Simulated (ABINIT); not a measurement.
# CuAu3 (Pm-3m) in ABINIT: reference runs

How does CuAu3 come out in PBE? The cell is run as given and disturbed.

Program: ABINIT 10.8.3 (patched build). These are calculated values, not measurements. Logs are shortened: lines on timing, memory, paths and dates and some standing lists are left out, and cuts for length are marked. The log counts tension as positive stress, the text compression.

## Step 1: The structure

Symmetry: Pm-3m, No. 221, cubic system. The conventional cell has a = 3.980 Å, b = 3.980 Å, c = 3.980 Å, α = 90.00°, β = 90.00°, γ = 90.00°. Au (site symmetry 4/mmm) is surrounded by 8 Au at 2.81 Å and 4 Cu at 2.81 Å. Cu (site symmetry m-3m) is surrounded by 12 Au at 2.81 Å.

## Step 2: Single point, PBE

run.abi reads:

```
# Pseudopotentials
pp_dirpath "./"
pseudos "Au.GGA_PBE-JTH.xml, Cu.GGA_PBE-JTH.xml"

# Structure
acell 3*1.0 Angstrom
rprim
     3.9800000000     0.0000000000     0.0000000000
     0.0000000000     3.9800000000     0.0000000000
     0.0000000000     0.0000000000     3.9800000000
ntypat 2
znucl 79 29
natom 4
typat 1 1 1 2
xred
     0.5000000000     0.5000000000     0.0000000000
     0.5000000000     0.0000000000     0.5000000000
     0.0000000000     0.5000000000     0.5000000000
     0.0000000000     0.0000000000     0.0000000000

# Plane-wave basis
ecut 26.0
pawecutdg 48.0
pawxcdev 0

# k points
kptopt 1
ngkpt 7 7 7
nshiftk 1
shiftk 0.0 0.0 0.0

# Exchange and correlation
ixc 11

# Bands and occupations
nband 32
occopt 3
tsmear 0.05 eV

# SCF cycle
nstep 100
tolvrs 1.0e-9

# Output
iomode 3
prtwf 0
prtden 0
prteig 0
prtebands 0
```

Potentials or basis: JTH PAW PBE v2.0.

Launch:

```
$ abinit run.abi > log 2>&1
```

run.abo:

```text
.Version 10.8.3 of ABINIT
 Symmetries : space group Pm -3 m (#221); Bravais cP (primitive cubic)
================================================================================
 Values of the parameters that define the memory need of the present run
     intxc =       0    ionmov =       0      iscf =      17    lmnmax =      18
     lnmax =       6     mgfft =      36  mpssoang =       3    mqgrid =    3001
     natom =       4  nloc_mem =       2    nspden =       1   nspinor =       1
    nsppol =       1      nsym =      48    n1xccc =       1    ntypat =       2
    occopt =       3   xclevel =       2
       mpw =        2718          nfft =       46656          nkpt =          20
 PAW method is used; the additional fine FFT grid is defined by:
   mgfftf=        48    nfftf =    110592
================================================================================
================================================================================

--------------------------------------------------------------------------------
------------- Echo of variables that govern the present computation ------------
--------------------------------------------------------------------------------
 -outvars: echo values of preprocessed input variables --------
            acell      1.8897261259E+00  1.8897261259E+00  1.8897261259E+00 Bohr
              amu      1.96966540E+02  6.35460000E+01
             ecut      2.60000000E+01 Hartree
              ixc          11
         kptrlatt        7    0    0      0    7    0      0    0    7
          kptrlen      5.26477699E+01
            natom           4
            nband          32
            ngfft          36      36      36
          ngfftdg          48      48      48
             nkpt          20
            nstep         100
             nsym          48
           ntypat           2
           occopt           3
        pawecutdg      4.80000000E+01 Hartree
         pawxcdev           0
           prtden           0
        prtebands           0
           prteig           0
            prtwf           0
            rprim      3.9800000000E+00  0.0000000000E+00  0.0000000000E+00
                       0.0000000000E+00  3.9800000000E+00  0.0000000000E+00
                       0.0000000000E+00  0.0000000000E+00  3.9800000000E+00
          spgroup         221
           tolvrs      1.00000000E-09
           tsmear      1.83746611E-03 Hartree
            typat      1  1  1  2
           useylm           1
           xangst      1.9900000000E+00  1.9900000000E+00  0.0000000000E+00
                       1.9900000000E+00  0.0000000000E+00  1.9900000000E+00
                       0.0000000000E+00  1.9900000000E+00  1.9900000000E+00
                       0.0000000000E+00  0.0000000000E+00  0.0000000000E+00
            xcart      3.7605549906E+00  3.7605549906E+00  0.0000000000E+00
[... 176 lines left out ...]
    4     -0.00000000000000    -0.00000000000000    -0.00000000000000
 frms,max,avg= 0.0000000E+00 0.0000000E+00   0.000E+00  0.000E+00  0.000E+00 e/A
 length scales=  1.889726125908  1.889726125908  1.889726125908 bohr
              =  1.000000000000  1.000000000000  1.000000000000 angstroms
 Fermi (or HOMO) energy (hartree) =   0.28195   Average Vxc (hartree)=  -0.43462
 Eigenvalues (hartree) for nkpt=  20  k points:
 kpt#   1, nband= 32, wtk=  0.00292, kpt=  0.0000  0.0000  0.0000 (reduced coord)
  -3.83443   -2.26864   -2.26864   -2.26864   -0.08120    0.00791    0.03836    0.03836
   0.03836    0.04277    0.04277    0.13164    0.13164    0.13164    0.17774    0.17774
   0.21267    0.22304    0.22304    0.22648    0.22648    0.22648    0.23074    0.23074
   0.23074    0.32195    0.32195    0.32195    0.50321    0.50321    0.53328    0.64972
      occupation numbers for kpt#   1
   2.00000    2.00000    2.00000    2.00000    2.00000    2.00000    2.00000    2.00000
   2.00000    2.00000    2.00000    2.00000    2.00000    2.00000    2.00000    2.00000
   2.00000    2.00000    2.00000    2.00000    2.00000    2.00000    2.00000    2.00000
   2.00000    0.00000    0.00000    0.00000    0.00000    0.00000    0.00000    0.00000
 prteigrs : prtvol=0 or 1, do not print more k-points.

--- !EnergyTerms
iteration_state     : {dtset: 1, }
comment             : Components of total free energy in Hartree
kinetic             :  3.87418282688330E+01
hartree             :  6.67425930107977E+01
xc                  : -1.17879025793885E+01
Ewald energy        : -2.13239536162667E+02
psp_core            :  1.74554623914371E+01
local_psp           : -1.73064801482702E+02
PAW spherical_terms : -2.52787743691784E+01
internal            : -3.00431130922868E+02
'-kT*entropy'       : -4.83016916772935E-04
total_energy        : -3.00431613939784E+02
total_energy_eV     : -8.17516068741892E+03
...

--- !EnergyTermsDC
iteration_state     : {dtset: 1, }
comment             : '"Double-counting" decomposition of free energy'
band_energy         : -1.52536656298741E+01
Ewald energy        : -2.13239536162667E+02
psp_core            :  1.74554623914371E+01
xc_dc               : -6.42426916989801E+01
PAW spherical_terms : -2.51507290795479E+01
internal            : -3.00431160179632E+02
'-kT*entropy'       : -4.83016916772935E-04
total_energy_dc     : -3.00431643196549E+02
total_energy_dc_eV  : -8.17516148353604E+03
...

--- !EnergyTermsWithPAWCore
iteration_state     : {dtset: 1, }
comment             : 'Components of total free energy, including PAW core contributions'
Total energy        : -5.86909544253589E+04
Total energy DC     : -5.86909544546157E+04
Total energy (eV)   : -1.59706223001371E+06
Total energy DC (eV): -1.59706223080983E+06
...

 Cartesian components of stress tensor (hartree/bohr^3)
  sigma(1 1)= -2.73101010E-04  sigma(3 2)=  0.00000000E+00
  sigma(2 2)= -2.73101010E-04  sigma(3 1)=  0.00000000E+00
  sigma(3 3)= -2.73101010E-04  sigma(2 1)=  0.00000000E+00

-Cartesian components of stress tensor (GPa)         [Pressure=  8.0349E+00 GPa]
- sigma(1 1)= -8.03490913E+00  sigma(3 2)=  0.00000000E+00
- sigma(2 2)= -8.03490913E+00  sigma(3 1)=  0.00000000E+00
- sigma(3 3)= -8.03490913E+00  sigma(2 1)=  0.00000000E+00

== END DATASET(S) ==============================================================
================================================================================

 -outvars: echo values of variables after computation  --------
            acell      1.8897261259E+00  1.8897261259E+00  1.8897261259E+00 Bohr
           etotal     -3.0043164320E+02
            fcart     -0.0000000000E+00 -0.0000000000E+00 -0.0000000000E+00
                      -0.0000000000E+00 -0.0000000000E+00 -0.0000000000E+00
                      -0.0000000000E+00 -0.0000000000E+00 -0.0000000000E+00
                      -0.0000000000E+00 -0.0000000000E+00 -0.0000000000E+00
            rprim      3.9800000000E+00  0.0000000000E+00  0.0000000000E+00
                       0.0000000000E+00  3.9800000000E+00  0.0000000000E+00
                       0.0000000000E+00  0.0000000000E+00  3.9800000000E+00
           strten     -2.7310101036E-04 -2.7310101036E-04 -2.7310101036E-04
                       0.0000000000E+00  0.0000000000E+00  0.0000000000E+00
           xangst      1.9900000000E+00  1.9900000000E+00  0.0000000000E+00
                       1.9900000000E+00  0.0000000000E+00  1.9900000000E+00
                       0.0000000000E+00  1.9900000000E+00  1.9900000000E+00
                       0.0000000000E+00  0.0000000000E+00  0.0000000000E+00
             xred      5.0000000000E-01  5.0000000000E-01  0.0000000000E+00
                       5.0000000000E-01  0.0000000000E+00  5.0000000000E-01
                       0.0000000000E+00  5.0000000000E-01  5.0000000000E-01
                       0.0000000000E+00  0.0000000000E+00  0.0000000000E+00
 Calculation completed.
```

Run time: 2.1 min. Hardware: 1 thread of Arm Neoverse V1, shared host; peak memory 0.18 GiB.

What came out:

| Quantity | Value |
| --- | --- |
| Free energy | -8175.1615 eV |
| Pressure | 8.0 GPa |
| Band gap on the k mesh | none (metal or under the smearing width) |
| Valence electrons inside the program's atomic spheres | Au 9.53; Cu 17.31 |

Levels at points of the mesh, in eV from the Fermi level:
```csv
k point,band 24,band 25,band 26,band 27,band 28,band 29
"(0.00, 0.00, 0.00)",-1.39,-1.39,1.09,1.09,1.09,6.02
```

## Step 3: Single point, PBE (atoms moved at random, drawn with an rms of 0.05 Å)

run.abi reads:

```
pp_dirpath "./"
pseudos "Au.GGA_PBE-JTH.xml, Cu.GGA_PBE-JTH.xml"

acell 3*1.0 Angstrom
rprim
     3.9800000000     0.0000000000     0.0000000000
     0.0000000000     3.9800000000     0.0000000000
     0.0000000000     0.0000000000     3.9800000000
ntypat 2
znucl 79 29
natom 4
typat 1 1 1 2
xcart
     2.0775998000     1.9893074800    -0.0130822600
     1.9555690200    -0.0262839200     1.9585978000
     0.0194303600     1.9762491000     1.9259021000
     0.0041272600     0.0183040200     0.0332011600 Angstrom
chkprim 0
chksymtnons 0
tolsym 1.0e-6

ecut 26.0
pawecutdg 48.0
pawxcdev 0

kptopt 1
ngkpt 7 7 7
nshiftk 1
shiftk 0.0 0.0 0.0

ixc 11

nband 32
occopt 3
tsmear 0.00183747

nstep 100
tolvrs 1.0e-9

iomode 3
prtwf 0
prtden 0
prteig 0
prtebands 0
enunit 2
```

Potentials or basis: JTH PAW PBE v2.0.

Launch:

```
$ abinit run.abi > log 2>&1
```

Run time: 23 min. Hardware: 1 thread of Arm Neoverse V1, shared host; peak memory 0.49 GiB.

It converged, with:

| Item | Value |
| --- | --- |
| Free energy | -8175.1096 eV |
| Pressure | 8.7 GPa |
| Largest force | 0.693 eV/Å |
| Band gap on the k mesh | none (metal or under the smearing width) |
| Valence electrons inside the program's atomic spheres | Au 9.55; Cu 17.32 |

Forces in eV/Å, atoms in the order of the input:
```
Au  -0.477 -0.099 -0.493
Au   0.275  0.217  0.315
Au   0.113 -0.020  0.524
Cu   0.089 -0.099 -0.346
```

Stress tensor (GPa, compression positive):
```
 8.70 -0.12  0.48
-0.12  8.69  0.14
 0.48  0.14  8.68
```

Levels at points of the mesh, in eV from the Fermi level:
```tsv
k point	band 23	band 24	band 25	band 26	band 27	band 28	band 29	band 30
(0.00, 0.00, 0.00)	-1.41	-1.40	-1.40	1.10	1.12	1.14	6.00	6.02
```

Spin-orbit coupling is left out, which matters for the levels of Au.
